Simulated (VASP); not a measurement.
# CsH (Pm-3m) in VASP: reference runs

Aim: a first look at CsH with PBE, on the cell as given and on a disturbed one.

Everything below comes from runs of VASP 6.6.1. Logs are shortened: lines on timing, memory, paths and dates and some standing lists are left out, and cuts for length are marked.

**1. Starting point**

The structure is cubic, space group Pm-3m (No. 221). The conventional cell has a = 3.818 Å, b = 3.818 Å, c = 3.818 Å, α = 90.00°, β = 90.00°, γ = 90.00°. Cs (site symmetry m-3m) has 8 H at 3.31 Å as nearest neighbours. Around H (site symmetry m-3m) lie 8 Cs at 3.31 Å.

The cell comes from a database or a generator and needn't be the stable form of this composition.

**2. Single point, PBE**

File INCAR:

```
PREC = Accurate
ENCUT = 520
EDIFF = 1E-7
ISMEAR = -1
SIGMA = 0.05
LREAL = F
LASPH = T
NELM = 60
ALGO = Normal
ISIF = 2
LWAVE = F
LCHARG = T
GGA = PE
LELF = T
LVHAR = T
NBANDS = 12
```

File KPOINTS:

```
Automatic mesh
0
Gamma
  7 7 7
```

File POSCAR:

```
CsH
1.0
    3.8184085400      0.0000000000      0.0000000000
    0.0000000000      3.8184085400      0.0000000000
    0.0000000000      0.0000000000      3.8184085400
Cs H
1 1
Direct
    0.0000000000      0.0000000000      0.0000000000
    0.5000000000      0.5000000000      0.5000000000
```

Potentials or basis: VASP PAW PBE potentials, release 64 (Cs_sv, H).

Launch:

```bash
> cat potpaw_PBE.64/Cs_sv/POTCAR potpaw_PBE.64/H/POTCAR > POTCAR
> mpirun -np 1 vasp_std > vasp.out
```

OUTCAR:

```text
PREC = Accurate
   ENCUT = 520
   EDIFF = 1E-7
   ISMEAR = -1
   LREAL = F
   LASPH = T
   NELM = 60
   ISIF = 2
   GGA = PE

 ion  position               nearest neighbor table
   1  0.000  0.000  0.000-
   2  0.500  0.500  0.500-

  LATTYP: Found a simple cubic cell.
 ALAT       =     3.8184085400

  Lattice vectors:

 A1 = (   3.8184085400,   0.0000000000,   0.0000000000)
 A2 = (   0.0000000000,   3.8184085400,   0.0000000000)
 A3 = (   0.0000000000,   0.0000000000,   3.8184085400)

Analysis of symmetry for initial positions (statically):
=====================================================================
 Subroutine PRICEL returns:
 Original cell was already a primitive cell.

 Routine SETGRP: Setting up the symmetry group for a
 simple cubic supercell.

 Subroutine GETGRP returns: Found 48 space group operations
 (whereof 48 operations were pure point group operations)
 out of a pool of 48 trial point group operations.

The static configuration has the point symmetry O_h .

Analysis of symmetry for dynamics (positions and initial velocities):
=====================================================================
 Subroutine PRICEL returns:
 Original cell was already a primitive cell.

 Routine SETGRP: Setting up the symmetry group for a
 simple cubic supercell.

 Subroutine GETGRP returns: Found 48 space group operations
 (whereof 48 operations were pure point group operations)
 out of a pool of 48 trial point group operations.

The dynamic configuration has the point symmetry O_h .

 Subroutine INISYM returns: Found 48 space group operations
 (whereof 48 operations are pure point group operations),
 and found     1 'primitive' translations

----------------------------------------------------------------------------------------

                                     Primitive cell

  volume of cell :      55.6733

  direct lattice vectors                    reciprocal lattice vectors
     3.818408540  0.000000000  0.000000000     0.261889211  0.000000000  0.000000000
     0.000000000  3.818408540  0.000000000     0.000000000  0.261889211  0.000000000
     0.000000000  0.000000000  3.818408540     0.000000000  0.000000000  0.261889211

  length of vectors
     3.818408540  3.818408540  3.818408540     0.261889211  0.261889211  0.261889211

  position of ions in fractional coordinates (direct lattice)
     0.000000000  0.000000000  0.000000000
     0.500000000  0.500000000  0.500000000

  ion indices of the primitive-cell ions
   primitive index   ion index
                 1           1
                 2           2

----------------------------------------------------------------------------------------

 KPOINTS: Automatic mesh

Automatic generation of k-mesh.
 Grid dimensions read from file:
 generate k-points for:    7    7    7

 Generating k-lattice:

  Cartesian coordinates                     Fractional coordinates (reciprocal lattice)
     0.037412744  0.000000000  0.000000000     0.142857143  0.000000000  0.000000000
     0.000000000  0.037412744  0.000000000     0.000000000  0.142857143  0.000000000
     0.000000000  0.000000000  0.037412744     0.000000000  0.000000000  0.142857143

  Length of vectors
     0.037412744  0.037412744  0.037412744

  Shift w.r.t. Gamma in fractional coordinates (k-lattice)
     0.000000000  0.000000000  0.000000000

 Subroutine IBZKPT returns following result:
 ===========================================

 Found     20 irreducible k-points:

 Following reciprocal coordinates:
            Coordinates               Weight
  0.000000  0.000000  0.000000      1.000000
  0.142857  0.000000  0.000000      6.000000
  0.285714  0.000000  0.000000      6.000000
  0.428571  0.000000  0.000000      6.000000
  0.142857  0.142857  0.000000     12.000000
  0.285714  0.142857  0.000000     24.000000
[... 12 lines left out ...]
  0.428571  0.428571  0.285714     24.000000
  0.428571  0.428571  0.428571      8.000000
   k-points           NKPTS =     20   k-points in BZ     NKDIM =     20   number of bands    NBANDS=     12
   number of dos      NEDOS =    301   number of ions     NIONS =      2
   total plane-waves  NPLWV =  21952
   dimension x,y,z NGX =    28 NGY =   28 NGZ =   28
   dimension x,y,z NGXF=    56 NGYF=   56 NGZF=   56
   ions per type =               1   1
   NGX,Y,Z   is equivalent  to a cutoff of  12.19, 12.19, 12.19 a.u.
   NGXF,Y,Z  is equivalent  to a cutoff of  24.38, 24.38, 24.38 a.u.
 SYSTEM =  unknown system
   PREC   = accura    normal or accurate (medium, high low for compatibility)
   ISTART =      0    job   : 0-new  1-cont  2-samecut
   ICHARG =      2    charge: 1-file 2-atom 10-const
   ISPIN  =      1    spin polarized calculation?
   LNONCOLLINEAR =      F non collinear calculations
   LSORBIT =      F    spin-orbit coupling
   LASPH  =      T    aspherical Exc in radial PAW
   ENCUT  =  520.0 eV  38.22 Ry    6.18 a.u.   7.10  7.10  7.10*2*pi/ulx,y,z
   NELM   =     60;   NELMIN=  2; NELMDL= -5     # of ELM steps
   EDIFF  = 0.1E-06   stopping-criterion for ELM
   LREAL  =      F    real-space projection
   EDIFFG = 0.1E-05   stopping-criterion for IOM
   NSW    =      0    number of steps for IOM
   IBRION =     -1    ionic relax: 0-MD 1-quasi-New 2-CG
   NFREE  =      0    steps in history (QN), initial steepest desc. (CG)
   ISIF   =      2    stress and relaxation
   ISYM   =      2    0-nonsym 1-usesym 2-fastsym
   POTIM  = 0.5000    time-step for ionic-motion
   TEBEG  =    0.0;   TEEND  =   0.0 temperature during run
   PSTRESS=    0.0 pullay stress
   NELECT =      10.0000    total number of electrons
   NUPDOWN=      -1.0000    fix difference up-down
   EMIN   =  10.00;   EMAX   =-10.00  energy-range for DOS
   EFERMI =   0.00;   METHOD = LEGACY
   ISMEAR =    -1;   SIGMA  =   0.05  broadening in eV -4-tet -1-fermi 0-gaus
   EFERMI_NEDOS =   21; number of points for ismear=-14 and -15
   IALGO  =     38    algorithm
   IMIX   =      4    mixing-type and parameters
     AMIX     =   0.40;   BMIX     =  1.00
     AMIX_MAG =   1.60;   BMIX_MAG =  1.00
  volume/ion in A,a.u.               =      27.84       187.85
  Fermi-wavevector in a.u.,A,eV,Ry     =   0.923689  1.745519 11.608509  0.853201
  Thomas-Fermi vector in A             =   2.049353
   LORBIT       =      0    0 simple, 1 ext, 2 COOP (PROOUT), +10 PAW based schemes
   GGA     = PE    functional components
   LHFCALC =     F    Hartree Fock is set to
   AEXX    =    0.0000 exact exchange contribution
   IVDW    =     0    specifies the selected vdW correction
   LEPSILON=     F    determine dielectric tensor
   LRPA    =     F    only Hartree local field effects (RPA)
 non-spin polarized calculation
  energy-cutoff  :      520.00
  volume of cell :       55.67
 maximum number of plane-waves:      1511
   NGX = 15   NGY = 15   NGZ = 15

 number of electron      10.0000000 magnetization

 Free energy of the ion-electron system (eV)
  ---------------------------------------------------
  ext. energy  EPLUGINS =         0.00000000
  ---------------------------------------------------
  free energy    TOTEN  =        -4.44515100 eV

  energy without entropy =       -4.44515100  energy(sigma->0) =       -4.44515100

 E-fermi :   1.4574     XC(G=0):  -7.9421

 val. band max:        0.4497457490   @ k =   0.4286   0.4286   0.4286
 cond. band min:       3.4976740679   @ k =   0.4286   0.0000   0.0000
 fundamental gap:      3.0479283189
 Fermi energy:         1.4574442705

 k-point     1 :       0.0000    0.0000    0.0000
  band No.  band energies     occupation
      1     -21.1321      2.00000
      2      -7.2108      2.00000
      3      -7.2108      2.00000
      4      -7.2108      2.00000
      5      -1.2746      2.00000
      6       4.0520      0.00000
      7       4.0520      0.00000
      8       7.8470      0.00000
      9      10.0912      0.00000
     10      10.0912      0.00000
     11      10.0912      0.00000
     12      11.1142      0.00000

 k-point     2 :       0.1429    0.0000    0.0000
  band No.  band energies     occupation
      1     -21.1037      2.00000
      2      -7.5486      2.00000
      3      -7.1826      2.00000
      4      -7.1826      2.00000
      5      -0.9734      2.00000
      6       4.1728      0.00000
      7       4.4261      0.00000
      8       7.3946      0.00000
      9       8.8528      0.00000
     10       8.8528      0.00000
     11      10.1650      0.00000
     12      11.5799      0.00000

 k-point     3 :       0.2857    0.0000    0.0000
  band No.  band energies     occupation
      1     -21.0386      2.00000
      2      -8.2011      2.00000
      3      -7.1180      2.00000
      4      -7.1180      2.00000
      5      -0.3103      2.00000
      6       4.3168      0.00000
      7       4.4817      0.00000
      8       7.5769      0.00000
      9       7.5769      0.00000
     10       8.0511      0.00000
     11      10.3424      0.00000
     12      11.6212      0.00000

 k-point     4 :       0.4286    0.0000    0.0000
  band No.  band energies     occupation
      1     -20.9849      2.00000
      2      -8.6531      2.00000
      3      -7.0648      2.00000
      4      -7.0648      2.00000
      5       0.3279      2.00000
      6       3.4977      0.00000
      7       4.7833      0.00000
      8       6.8769      0.00000
      9       6.8769      0.00000
     10      10.4018      0.00000
     11      10.4988      0.00000
     12      10.5272      0.00000

 k-point     5 :       0.1429    0.1429    0.0000
  band No.  band energies     occupation
      1     -21.0756      2.00000
      2      -7.5509      2.00000
      3      -7.4728      2.00000
      4      -7.1548      2.00000
      5      -0.7247      2.00000
      6       4.3669      0.00000
      7       4.7833      0.00000
      8       6.8132      0.00000
      9       8.6722      0.00000
     10       8.7308      0.00000
     11       9.4317      0.00000
     12      10.8212      0.00000
[... 168 lines left out ...]
      1     -20.8592      2.00000
      2      -7.9726      2.00000
      3      -7.8693      2.00000
      4      -7.8693      2.00000
      5       0.0112      2.00000
      6       5.0246      0.00000
      7       5.0246      0.00000
      8       7.0837      0.00000
      9       7.6546      0.00000
     10       7.6546      0.00000
     11       7.8583      0.00000
     12      13.9990      0.00000

 k-point    18 :       0.4286    0.2857    0.2857
  band No.  band energies     occupation
      1     -20.8086      2.00000
      2      -8.3194      2.00000
      3      -7.8487      2.00000
      4      -7.7984      2.00000
      5       0.0275      2.00000
      6       4.3598      0.00000
      7       4.8895      0.00000
      8       6.4161      0.00000
      9       7.7523      0.00000
     10       7.9855      0.00000
     11       9.9345      0.00000
     12      12.9958      0.00000

 k-point    19 :       0.4286    0.4286    0.2857
  band No.  band energies     occupation
      1     -20.7587      2.00000
      2      -8.2346      2.00000
      3      -8.2217      2.00000
      4      -7.7528      2.00000
      5       0.0652      2.00000
      6       4.1659      0.00000
      7       4.3803      0.00000
      8       5.2799      0.00000
      9       8.0014      0.00000
     10      10.3368      0.00000
     11      10.5496      0.00000
     12      13.0797      0.00000

 k-point    20 :       0.4286    0.4286    0.4286
  band No.  band energies     occupation
      1     -20.7095      2.00000
      2      -8.1579      2.00000
      3      -8.1440      2.00000
      4      -8.1440      2.00000
      5       0.4497      2.00000
      6       3.6206      0.00000
      7       3.6206      0.00000
      8       4.1171      0.00000
      9      10.6865      0.00000
     10      10.6865      0.00000
     11      11.3264      0.00000
     12      13.9776      0.00000

------------------------ aborting loop because EDIFF is reached ----------------------------------------

  FORCE on cell =-STRESS in cart. coord.  units (eV):
  Direction    XX          YY          ZZ          XY          YZ          ZX
  --------------------------------------------------------------------------------------
  -------------------------------------------------------------------------------------
  Total        0.1378741      0.1378741      0.1378741      0.0000000      0.0000000      0.0000000
  in kB        3.9677657      3.9677657      3.9677657      0.0000000      0.0000000      0.0000000
  external PRESSURE =       3.9677657 kB  Pullay stress =       0.0000000 kB

 VOLUME and BASIS-vectors are now :
 -----------------------------------------------------------------------------
  energy-cutoff  :      520.00
  volume of cell :       55.67
      direct lattice vectors                 reciprocal lattice vectors
     3.818408540  0.000000000  0.000000000     0.261889211  0.000000000  0.000000000
     0.000000000  3.818408540  0.000000000     0.000000000  0.261889211  0.000000000
     0.000000000  0.000000000  3.818408540     0.000000000  0.000000000  0.261889211

 POSITION                                       TOTAL-FORCE (eV/Angst)
 -----------------------------------------------------------------------------------
      0.00000      0.00000      0.00000         0.000000      0.000000      0.000000
      1.90920      1.90920      1.90920         0.000000      0.000000      0.000000
 -----------------------------------------------------------------------------------
    total drift:                                0.000000      0.000000      0.000000

  FREE ENERGIE OF THE ION-ELECTRON SYSTEM (eV)
  ---------------------------------------------------
  free  energy   TOTEN  =        -4.4451510022 eV

  energy  without entropy=       -4.4451510021  energy(sigma->0) =       -4.44515100
```

It took 5.5 s on 1 thread of Intel Xeon 6975P-C (Granite Rapids), shared host; peak memory 0.15 GiB.

What came out:

```
Free energy            : -4.4452 eV
Pressure               : 0.4 GPa
Band gap on the k mesh : 3.05 eV, indirect (least direct gap 3.17 eV)
```

Levels at points of the mesh, in eV from the valence-band top:
```csv
k point,band 1,band 2,band 3,band 4,band 5,band 6,band 7,band 8,band 9,band 10
"(0.00, 0.00, 0.00)",-21.58,-7.66,-7.66,-7.66,-1.72,3.60,3.60,7.40,9.64,9.64
```

Caveat: spin-orbit coupling is left out, which moves the levels of the heavy elements; an odd mesh through Γ misses points on the zone boundary, where band edges often lie.

**3. Single point, PBE (atoms moved at random, drawn with an rms of 0.05 Å)**

File INCAR:

```
PREC = Accurate ; ENCUT = 520
EDIFF = 1E-7 ; ISMEAR = -1
SIGMA = 0.05 ; LREAL = False
LASPH = True ; NELM = 80
ALGO = Normal ; ISIF = 2
LWAVE = False ; LCHARG = False
GGA = PE ; NBANDS = 12
```

File KPOINTS:

```
regular mesh
0
Gamma
  7 7 7
```

File POSCAR:

```
CsH
1.0
    3.8184085400      0.0000000000      0.0000000000
    0.0000000000      3.8184085400      0.0000000000
    0.0000000000      0.0000000000      3.8184085400
Cs H
1 1
Direct
   -0.0164860000     -0.0001860000     -0.0047650000
    0.5032380000      0.4934580000      0.5053770000
```

Potentials or basis: VASP PAW PBE potentials, release 64 (Cs_sv, H).

Launch:

```bash
> cat potpaw_PBE.64/Cs_sv/POTCAR potpaw_PBE.64/H/POTCAR > POTCAR
> mpirun -np 1 vasp_std > vasp.out
```

Wall time 33 s (1 thread of Intel Xeon 6975P-C (Granite Rapids), shared host); peak memory 0.23 GiB.

It converged, with:

```
Free energy            : -4.4437 eV
Pressure               : 0.4 GPa
Largest force          : 0.032 eV/Å
Band gap on the k mesh : 3.06 eV, indirect (least direct gap 3.17 eV)
```

Forces on the atoms (eV/Å):
```
Cs   0.028 -0.009  0.014
H   -0.028  0.009 -0.014
```

Levels at points of the mesh, in eV from the valence-band top:
```
           k point  band 1  band 2  band 3  band 4  band 5  band 6  band 7  band 8  band 9  band 10
(0.00, 0.00, 0.00)  -21.57   -7.65   -7.65   -7.65   -1.72    3.61    3.61    7.39    9.65     9.65
```

Caveat: spin-orbit coupling is left out, which moves the levels of the heavy elements; an odd mesh through Γ misses points on the zone boundary, where band edges often lie.
